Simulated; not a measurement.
**BN: the effect of functional**

The system is BN.

```xyz
4
Lattice="2.5018 0.0000 0.0000 -1.2509 2.1666 0.0000 0.0000 0.0000 4.1406" Properties=species:S:1:pos:R:3 pbc="T T T"
N     0.0000    1.4444    0.5187
N     1.2509    0.7222    2.5890
B     0.0000    1.4444    2.0691
B     1.2509    0.7222    4.1394
```

Measurements of this composition are mostly on another form, of space group No. 194.

The cell isn't the ideal one: volume scaled by 0.94.

Alike in all runs:

* Program: an electronic-structure code
* Task: single point
* Potentials or basis: all-electron LAPW, scalar-relativistic
* Basis error allowed: 0.002 eV/atom
* k mesh: 12 × 12 × 6
* Occupations: fermi-dirac, width 0.05 eV
* Spin: no spin polarisation

```csv
functional,cutoff,gap on the mesh (eV),pressure (GPa),largest force (eV/Å)
LDA,429 eV (chosen from the basis error),4.88,10.8,0.03
PBEsol,427 eV (chosen from the basis error),?,?,?
r2SCAN,426 eV (chosen from the basis error),5.65,21.2,0.03
```

Q: What does the run with functional PBEsol give?

A: gap on the mesh 4.87 eV; pressure 19.4 GPa; largest force 0.04 eV/Å.

A k mesh can miss the band edges.

Wall time of the runs with 4 atoms in the input: PBEsol single point, 13 s; LDA single point, 13 s; r2SCAN single point, 14 s. They ran on 2 threads of Arm Neoverse V1. This isn't a like-for-like benchmark. The hosts were shared, and the program was a development build.
